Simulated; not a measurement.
# Diffusion barrier of Li in AlAs

Aim: the barrier when interstitial Li hops to an equivalent place in AlAs, in a supercell of 16 host sites with charge +1. The ends are relaxed and joined by a climbing-image nudged elastic band.

Method: DFT PBEsol, scalar-relativistic, plane waves, PAW.

**Experimental background.**

From a printed reference work, data compilation, for a bulk crystal of AlAs at 291 K: lattice constant a 5.66139 Å.

How close the calculation comes is told below.

## (1) The structure to begin with

Symmetry: F-43m, No. 216, cubic system. The conventional cell has a = 5.676 Å, b = 5.676 Å, c = 5.676 Å, α = 90.00°, β = 90.00°, γ = 90.00°. Al (site symmetry -43m) has 4 As at 2.46 Å as nearest neighbours. As (site symmetry -43m) is surrounded by 4 Al at 2.46 Å.

As a file:

```cif
data_structure
_symmetry_space_group_name_H-M 'F-43m'
_symmetry_Int_Tables_number 216
_cell_length_a 5.6758
_cell_length_b 5.6758
_cell_length_c 5.6758
_cell_angle_alpha 90.000
_cell_angle_beta 90.000
_cell_angle_gamma 90.000
_cell_volume 182.84
loop_
_atom_site_label
_atom_site_type_symbol
_atom_site_symmetry_multiplicity
_atom_site_Wyckoff_symbol
_atom_site_fract_x
_atom_site_fract_y
_atom_site_fract_z
_atom_site_occupancy
Al1 Al 4 a 0.00000 0.00000 0.00000 1
As1 As 4 c 0.25000 0.25000 0.25000 1
```

The structure comes from the Materials Project (structure only).

## (2) A first look at the start

Input file input.yaml:

```yaml
crystal:
  lattice:
    - [0.0, 2.8379008005, 2.8379008005]
    - [2.8379008005, 0.0, 2.8379008005]
    - [2.8379008005, 2.8379008005, 0.0]
  atoms:
    - { symbol: Al, position: [0.0, 0.0, 0.0] }
    - { symbol: As, position: [0.75, 0.75, 0.75] }
basis:
  ecutwfc: 420
kpoints:
  mp_grid: { grid: [6, 6, 6] }
hamiltonian:
  xc: pbesol
scf:
  occupations: { method: gaussian, width: 0.1 }
output:
  forces: true
  stress: true
  eigenvalues: true
```

Started as:

```sh
dft run input.yaml --threads 4 --pin off --max-ram 8192MiB --backend cpu --events-out ev --progress --plain --runs-dir out
```

Standard output, cut to the lines that bear on the results:

```text
[...]
SCF converged after 6 iterations
Free energy (F): -5338.431005 eV
[...]
E sigma→0 (E₀):  -5338.431005 eV
Fermi energy:    6.861957 eV
[...]
--- Forces (eV/Å), atoms counted from 1 ---
  atom   1  Al    -0.00000000     0.00000000    -0.00000000
  atom   2  As     0.00000000     0.00000000     0.00000000
[...]
--- Stress (GPa, compression-positive) ---
       -0.027743       0.000000      -0.000000
        0.000000      -0.027743       0.000000
       -0.000000       0.000000      -0.027743
  P = ⅓ Tr σ = -0.0277 GPa (-0.277 kbar)
--- Band table (eV; the first three rows and the last of 16) ---
  k-point 0: bands = ["-28.2057", "-28.2057", "-28.2057", "-28.1951", "-28.1951", "-5.6515", "6.1921", "6.1921", "6.1921", "8.0910", "10.4483", "10.4483", "10.4483"]
[...]
```

Run time: 0.46 s. Hardware: 4 threads of Intel Xeon Platinum 8488C (Sapphire Rapids), shared host; peak memory 0.34 GiB.

The probe gives pressure 0.0 GPa, largest force 0.00 eV/Å, gap on this mesh 1.34 eV. By this gap the next run takes a mesh of 8×8×8 and a smearing of 0.02 eV.

## (3) Full relaxation

Changes to input.yaml since step 2:

```diff
@@ -11,3 +11,3 @@
 kpoints:
-  mp_grid: { grid: [6, 6, 6] }
+  mp_grid: { grid: [8, 8, 8] }
 hamiltonian:
@@ -15,3 +15,3 @@
 scf:
-  occupations: { method: gaussian, width: 0.1 }
+  occupations: { method: gaussian, width: 0.02 }
 output:
@@ -20 +20,10 @@
   eigenvalues: true
+  write_density: true
+  write_potential: true
+  elf: true
+  volumetric_format: npy
+relax:
+  adjacent_minimum: "off"
+  f_tol: 0.005
+  max_steps: 80
+  cell: { stress_tol: 0.05 }
```

Started as:

```sh
dft run input.yaml --threads 4 --pin off --max-ram 8192MiB --backend cpu --events-out ev --progress --plain --runs-dir out
```

Standard output, cut to the lines that bear on the results:

```text
Warning: RAYON_NUM_THREADS=4 ignored (pool sized by the plan → 4); use --threads N
[...]
Pseudopotentials: kind: paw
Pseudopotential: Al, paw, valence charge 3, recommended cutoff 420 eV (normal), Al.paw
Pseudopotential: As, paw, valence charge 15, recommended cutoff 420 eV (normal), As.paw
Functional definition: PBEsol
[...]
Crystal: 2 atoms, lattice volume = 45.711 Å³
Basis set: ecut = 420 eV, 893 PW (Γ), exchange–correlation on 54×54×54 points (8 copies of the dense FFT grid, shifted against one another)
Bands: 13, of which v1, the nominal top of the filled ones, is band 9 counted from 1 (8 counted from 0)
Symmetry: 24 space group operations
Space group: F-43m (ITA 216), of the structure as read, at distance tolerance 3.6e-5 Å
k-points: 29 of 512 (time reversal used)
[...]
--- Forces (eV/Å), atoms counted from 1 ---
  atom   1  Al    -0.00000000     0.00000000     0.00000000
  atom   2  As     0.00000000    -0.00000000    -0.00000000
[...]
--- Stress (GPa, compression-positive) ---
       -0.043070       0.000000      -0.000000
        0.000000      -0.043070       0.000000
       -0.000000       0.000000      -0.043070
  P = ⅓ Tr σ = -0.0431 GPa (-0.431 kbar)
--- Band table (eV; the first three rows and the last of 29) ---
  k-point 0: bands = ["-28.2179", "-28.2179", "-28.2179", "-28.2072", "-28.2072", "-5.6568", "6.1865", "6.1865", "6.1865", "8.0871", "10.4469", "10.4469", "10.4469"]
[...]
--- Relaxed structure (1 steps of the walk, 1 accepted, 1 SCFs on fresh bases) ---
  F+E_penalty+E_count = -5338.44210068 eV   max|allowed force component| = 9.772e-17 eV/Å   (the final SCF, on the basis selected at the relaxed cell)
  cell:  # Å, volume = 45.7111 Å³
    - [0.0, 2.8379008005, 2.8379008005]
    - [2.8379008005, 0.0, 2.8379008005]
    - [2.8379008005, 2.8379008005, 0.0]
  atoms:
    - { symbol: Al, position: [0.0, 0.0, 0.0] }
    - { symbol: As, position: [0.75, 0.75, 0.75] }
```

Wall time 1.1 s (4 threads of Intel Xeon Platinum 8488C (Sapphire Rapids), shared host); peak memory 0.39 GiB.

Step by step:

| step | energy from step 1 (eV/cell) | largest force component (eV/Å) | pressure (GPa) | volume (Å³) |
| --- | --- | --- | --- | --- |
| 1 | 0.0000 | 0.0000 | -0.04 | 45.71 |
| 2 | 0.0000 | 0.0000 | -0.04 | 45.71 |

Step 1 is the start. Step 2 repeats the geometry before it on a plane-wave basis chosen anew for that cell, so its energy need not be comparable with the rows above.

Lengths and angles in the start's conventional setting:

|  | before | after | change |
| --- | --- | --- | --- |
| a (Å) | 5.676 | 5.676 | 0.0 % |
| b (Å) | 5.676 | 5.676 | 0.0 % |
| c (Å) | 5.676 | 5.676 | 0.0 % |
| volume (Å³/atom) | 22.86 | 22.86 | 0.0 % |
| shortest distance (Å) | 2.458 | 2.458 | 0.0 % |
| space group (0.01 Å) | F-43m | F-43m | same |

Forces and stress were held to the start's 24 operations: a distortion of lower symmetry was not tested.

Axes a, b and c in the maps are those of this run's conventional cell (a, b, c = 5.676, 5.676, 5.676 Å).

Density in a lattice plane of the grid's cell (edges 5.68 and 5.68 Å, at 0.000 of the third edge), which holds Al.

Ten even steps from '0' (0.02 e/Å³) to '9' (0.21 e/Å³):
```
235887532100000123578853
458997542110001124579985
889998653221112235689998
778888765432223456788887
455677777655455677777655
223456788887778888765432
112235689998889998653221
001124579985458997542110
000123578853235887532100
000013468632223686431000
000123578853235887532100
001124579985458997542110
112235689998889998653221
223456788887778888765432
455677777655455677777655
778888765432223456788887
889998653221112235689998
458997542110001124579985
235887532100000123578853
223686431000000013468632
```
Columns run along the first of these edges and rows up along the second, over one cell in 24 and 20 even steps from the bottom left corner. Atoms in the plane (fractional): Al at (0.00, 0.00), Al at (0.50, 0.50).

ELF in the same plane.

Values, 12 rows by 12 columns:
```
0.04 0.27 0.61 0.41 0.17 0.06 0.03 0.06 0.17 0.41 0.61 0.27
0.38 0.61 0.70 0.56 0.37 0.17 0.09 0.17 0.37 0.56 0.69 0.61
0.27 0.41 0.56 0.58 0.56 0.41 0.27 0.41 0.56 0.58 0.56 0.41
0.09 0.17 0.37 0.56 0.70 0.61 0.39 0.61 0.70 0.56 0.37 0.17
0.03 0.06 0.17 0.41 0.61 0.27 0.05 0.27 0.61 0.41 0.17 0.06
0.01 0.03 0.09 0.27 0.38 0.04 0.19 0.05 0.39 0.27 0.09 0.03
0.03 0.06 0.17 0.41 0.61 0.27 0.04 0.27 0.61 0.41 0.17 0.06
0.09 0.17 0.37 0.56 0.69 0.61 0.38 0.61 0.70 0.56 0.37 0.17
0.27 0.41 0.56 0.58 0.56 0.41 0.27 0.41 0.56 0.58 0.56 0.41
0.39 0.61 0.70 0.56 0.37 0.17 0.09 0.17 0.37 0.56 0.70 0.61
0.05 0.27 0.61 0.41 0.17 0.06 0.03 0.06 0.17 0.41 0.61 0.27
0.19 0.05 0.39 0.27 0.09 0.03 0.01 0.03 0.09 0.27 0.38 0.04
```
Columns run along the first of these edges and rows up along the second, over one cell in 12 and 12 even steps from the bottom left corner. Atoms in the plane (fractional): Al at (0.00, 0.00), Al at (0.50, 0.50).

Both are smooth fields of the valence electrons: close to the nuclei they are not physical.

Outside the cores ELF peaks at 0.92 on the Al–As line, 1.0 Å from Al.

## (4) The defect cell, relaxed

The supercell's rows are 0 -2 2; 0 0 2; -2 0 2 in vectors of the relaxed cell. Atom 17 is the Li that will move.

Input file input.yaml:

```yaml
crystal:
  lattice:
    - [0.0, 5.675801601, -5.675801601]
    - [5.675801601, 5.675801601, 0.0]
    - [5.675801601, 0.0, -5.675801601]
  atoms:
    - { symbol: Al, position: [0.5, 0.0, 0.5] }
    - { symbol: Al, position: [0.5, 0.5, 0.5] }
    - { symbol: Al, position: [0.0, 0.0, 0.5] }
    - { symbol: Al, position: [0.0, 0.5, 0.5] }
    - { symbol: Al, position: [0.5, 0.0, 0.0] }
    - { symbol: Al, position: [0.5, 0.5, 0.0] }
    - { symbol: Al, position: [0.0, 0.0, 0.0] }
    - { symbol: Al, position: [0.0, 0.5, 0.0] }
    - { symbol: As, position: [0.125, 0.125, 0.125] }
    - { symbol: As, position: [0.125, 0.625, 0.125] }
    - { symbol: As, position: [0.625, 0.125, 0.125] }
    - { symbol: As, position: [0.625, 0.625, 0.125] }
    - { symbol: As, position: [0.125, 0.125, 0.625] }
    - { symbol: As, position: [0.125, 0.625, 0.625] }
    - { symbol: As, position: [0.625, 0.125, 0.625] }
    - { symbol: As, position: [0.625, 0.625, 0.625] }
    - { symbol: Li, position: [0.8929022787, 0.3778934859, 0.8668099521] }
total_charge: 1
basis:
  ecutwfc: 420
  xc_grid: 2
kpoints:
  mp_grid: { grid: [2, 2, 2], shift: [0.0, 0.0, 0.0] }
hamiltonian:
  xc: pbesol
scf:
  occupations: { method: gaussian, width: 0.02 }
output:
  forces: true
  stress: false
  eigenvalues: true
  write_density: true
  write_potential: true
  elf: true
  volumetric_format: npy
relax:
  adjacent_minimum: "off"
  f_tol: 0.02
  max_steps: 60
```

Started as:

```sh
dft run input.yaml --threads 4 --pin off --max-ram 8192MiB --backend cpu --events-out ev --progress --plain --runs-dir out
```

Standard output, cut to the lines that bear on the results:

```text
Warning: RAYON_NUM_THREADS=4 ignored (pool sized by the plan → 4); use --threads N
[...]
[... 3 set-up lines as earlier in the session ...]
Pseudopotential: Li, paw, valence charge 3, recommended cutoff 420 eV (normal), Li.paw
[... 1 set-up line as earlier in the session ...]
[...]
Crystal: 17 atoms, lattice volume = 365.689 Å³
Basis set: ecut = 420 eV, 7119 PW (Γ), exchange–correlation on 108×108×108 points (8 copies of the dense FFT grid, shifted against one another)
Bands: 90, of which v1, the nominal top of the filled ones, is band 73 counted from 1 (72 counted from 0)
Symmetry: 1 space group operations
Space group: P1 (ITA 1), of the structure as read, at distance tolerance 7.2e-5 Å
k-points: 8
[...]
SCF iter   1: F=—  HF=-42917.125868 eV  |F-HF|=—  |Δ(HF+E_count)|=         —  Δρ=1.43e-2  dr2=1.05e0  ethr=1.77e-3  ⟨swp⟩=6.9  Hψ=2831  notcnv=0  defer=9
[...]
relax step   1: F+E_penalty+E_count = -42916.62677700 eV  Δ(F+E_penalty+E_count) = +0.000e0 eV  max|allowed force component| = 1.047e0 eV/Å  Δτ_max = 0.0000 Å  (6 SCF iters, dr2 threshold 1.00e-5 eV, accepted)
[...]
relax step   3: F+E_penalty+E_count = -42916.90213744 eV  Δ(F+E_penalty+E_count) = -3.461e-2 eV  max|allowed force component| = 4.698e-2 eV/Å  Δτ_max = 0.0446 Å  (5 SCF iters, dr2 threshold 6.28e-6 eV, accepted)
[...]
relax step   4: F+E_penalty+E_count = -42916.90393968 eV  Δ(F+E_penalty+E_count) = -1.802e-3 eV  max|allowed force component| = 4.593e-3 eV/Å  Δτ_max = 0.0367 Å  (6 SCF iters, accepted)
SCF converged after 6 iterations
Free energy (F): -42916.903940 eV
[...]
E sigma→0 (E₀):  -42916.903940 eV
Fermi energy:    7.069332 eV
[...]
--- Forces (eV/Å), atoms counted from 1 ---
  atom   1  Al    -0.00159979     0.00333315    -0.00052977
  atom   2  Al    -0.00229820     0.00238593    -0.00333868
  atom   3  Al     0.00291147     0.00084944     0.00187744
  atom   4  Al     0.00096772    -0.00256414    -0.00071983
```

## (5) The output, continued: Li interstitial, charge +1, atoms relaxed

The log, continued, cut to the lines that bear on the results:

```text
  atom   5  Al    -0.00019098     0.00401185    -0.00186407
  atom   6  Al     0.00016719    -0.00056611     0.00031393
  atom   7  Al     0.00126457     0.00084714     0.00161100
  atom   8  Al     0.00006749    -0.00176113     0.00046727
  atom   9  As    -0.00127736     0.00021653    -0.00076055
  atom  10  As    -0.00003135    -0.00215156     0.00075690
  atom  11  As     0.00040325    -0.00067211     0.00019101
  atom  12  As    -0.00023548    -0.00048825     0.00102751
[...]
--- Band table (eV; the first three rows and the last of 8) ---
[...]
--- Relaxed structure (4 steps of the walk, 4 accepted, 0 SCFs on fresh bases) ---
  F+E_penalty+E_count = -42916.90393968 eV   max|allowed force component| = 4.593e-3 eV/Å
  atoms:
    - { symbol: Al, position: [0.5020929183617113, 0.0014235186381414966, 0.5009289668461177] }
[...]
    - { symbol: Al, position: [0.004866100750359023, -0.011563788994256408, 0.003468947027859607] }
    - { symbol: Al, position: [0.005049784640892205, 0.5042442747924024, 0.0036221471091790495] }
    - { symbol: As, position: [0.12485654754688996, 0.12625164199002586, 0.1236799109054098] }
    - { symbol: As, position: [0.12660669275175987, 0.6252408694864507, 0.1242699139645013] }
    - { symbol: As, position: [0.6269825226057556, 0.12596698839702147, 0.12362456935704869] }
    - { symbol: As, position: [0.6271183350150586, 0.6241644583360475, 0.12365558292911688] }
    - { symbol: As, position: [0.12484336977519506, 0.12621719368145734, 0.6254706060136873] }
    - { symbol: As, position: [0.1248758586004945, 0.6242107345145342, 0.6256030817727514] }
    - { symbol: As, position: [0.6257488152556877, 0.125131891689942, 0.6246501064964972] }
    - { symbol: As, position: [0.6270789879669094, 0.6241556203569547, 0.6253164628765446] }
    - { symbol: Li, position: [0.8769077597237046, 0.37528016389029795, 0.874164938308062] }
```

Wall time 15 s (4 threads of Intel Xeon Platinum 8488C (Sapphire Rapids), shared host); peak memory 1.2 GiB.

The steps of the relaxation:

| step | energy from step 1 (eV/cell) | largest force component (eV/Å) |
| --- | --- | --- |
| 1 | 0.0000 | 1.0467 |
| 2 | -0.2408 | 0.3170 |
| 3 | -0.2754 | 0.0470 |
| 4 | -0.2772 | 0.0046 |

Step 1 is the start.

The atom that moved most is Li17, by 0.12 Å.

The maps below use the cell's axes, with the origin moved to put the defect at the centre.

Density in a lattice plane of the grid's cell (edges 8.03 and 8.03 Å, at 0.497 of the third edge), which holds Li.

Ten even steps from '0' (0.02 e/Å³) to '9' (6.77 e/Å³):
```
000000000000000000000000
000000000000000000000000
000000000000000000000000
000000000000000000000000
000000000000000000000000
000000000000000000000000
000000000000000000000000
000000000000000000000000
000000000003520000000000
000000000002981000000000
000000000000130000000000
000000000000000000000000
000000000000000000000000
000000000000000000000000
000000000000000000000000
000000000000000000000000
000000000000000000000000
000000000000000000000000
000000000000000000000000
000000000000000000000000
```
Columns run along the first of these edges and rows up along the second, over one cell in 24 and 20 even steps from the bottom left corner. Atoms in the plane (fractional): Li at (0.51, 0.51).

ELF in the same plane.

Values, 12 rows by 12 columns:
```
0.05 0.05 0.07 0.16 0.19 0.09 0.05 0.05 0.07 0.16 0.18 0.09
0.18 0.29 0.21 0.17 0.21 0.18 0.17 0.29 0.23 0.17 0.20 0.18
0.24 0.58 0.67 0.35 0.20 0.19 0.25 0.57 0.69 0.36 0.18 0.16
0.13 0.52 0.83 0.68 0.29 0.08 0.16 0.54 0.82 0.69 0.23 0.07
0.03 0.18 0.51 0.59 0.35 0.04 0.29 0.14 0.54 0.57 0.30 0.05
0.01 0.03 0.13 0.24 0.23 0.03 0.98 0.32 0.16 0.25 0.17 0.05
0.05 0.05 0.07 0.16 0.20 0.13 0.03 0.05 0.08 0.19 0.18 0.09
0.17 0.29 0.23 0.18 0.21 0.20 0.22 0.33 0.28 0.20 0.21 0.19
0.24 0.57 0.68 0.35 0.18 0.16 0.24 0.58 0.68 0.35 0.17 0.16
0.13 0.51 0.81 0.68 0.23 0.07 0.13 0.50 0.83 0.68 0.22 0.07
0.03 0.18 0.52 0.58 0.30 0.05 0.03 0.18 0.52 0.59 0.30 0.05
0.01 0.03 0.13 0.24 0.18 0.05 0.01 0.03 0.13 0.25 0.18 0.05
```
Columns run along the first of these edges and rows up along the second, over one cell in 12 and 12 even steps from the bottom left corner. Atoms in the plane (fractional): Li at (0.51, 0.51).

Both are smooth fields of the valence electrons: close to the nuclei they are not physical.

Outside the cores ELF peaks at 0.93 on the Al–As line, 1.1 Å from Al.

## (6) A run with other settings

Input file input.yaml:

```yaml
crystal:
  lattice:
    - [0.0, 5.675801601, -5.675801601]
    - [5.675801601, 5.675801601, 0.0]
    - [5.675801601, 0.0, -5.675801601]
  atoms:
    - { symbol: Al, position: [0.5020929184, 0.0014235186, 0.5009289668] }
    - { symbol: Al, position: [0.502109857, 0.4962178987, 0.5009336178] }
    - { symbol: Al, position: [-0.0031588505, 0.0014534671, 0.5009527462] }
    - { symbol: Al, position: [0.0049946042, 0.5041994134, 0.4874673829] }
    - { symbol: Al, position: [0.5021030139, 0.0014271727, -0.0042666057] }
    - { symbol: Al, position: [0.4898259611, 0.5038719672, 0.0032675773] }
    - { symbol: Al, position: [0.0048661008, -0.011563789, 0.003468947] }
    - { symbol: Al, position: [0.0050497846, 0.5042442748, 0.0036221471] }
    - { symbol: As, position: [0.1248565475, 0.126251642, 0.1236799109] }
    - { symbol: As, position: [0.1266066928, 0.6252408695, 0.124269914] }
    - { symbol: As, position: [0.6269825226, 0.1259669884, 0.1236245694] }
    - { symbol: As, position: [0.627118335, 0.6241644583, 0.1236555829] }
    - { symbol: As, position: [0.1248433698, 0.1262171937, 0.625470606] }
    - { symbol: As, position: [0.1248758586, 0.6242107345, 0.6256030818] }
    - { symbol: As, position: [0.6257488153, 0.1251318917, 0.6246501065] }
    - { symbol: As, position: [0.627078988, 0.6241556204, 0.6253164629] }
    - { symbol: Li, position: [0.8769077597, 0.3752801639, 0.8741649383] }
total_charge: 1
basis:
  ecutwfc: 420
  xc_grid: 2
kpoints:
  mp_grid: { grid: [2, 2, 2], shift: [0.0, 0.0, 0.0], kspacing: 0.3 }
hamiltonian:
  xc: pbesol
scf:
  occupations: { method: gaussian, width: 0.02 }
  max_iter: 60
output:
  forces: true
  eigenvalues: true
```

Started as:

```sh
dft run input.yaml --threads 4 --pin off --max-ram 8192MiB --backend cpu --events-out ev --progress --plain --runs-dir out
```

Standard output:

```text
Error: invalid value for `kpoints.mp_grid.kspacing`: mutually exclusive with `grid` — set one or the other
```

It took 0.09 s on 4 threads of Intel Xeon Platinum 8488C (Sapphire Rapids), shared host; peak memory 0.097 GiB.

## (7) What went wrong

The run ended at the input check. The line that matters: «invalid value for `kpoints.mp_grid.kspacing`: mutually exclusive with `grid` — set one or the other»

The suspect setting: kpoints.mp_grid.kspacing is 0.3. The k-point mesh is ill-defined.

The cure: delete kpoints.mp_grid.kspacing.

(Part 1 of 2 ends here.)
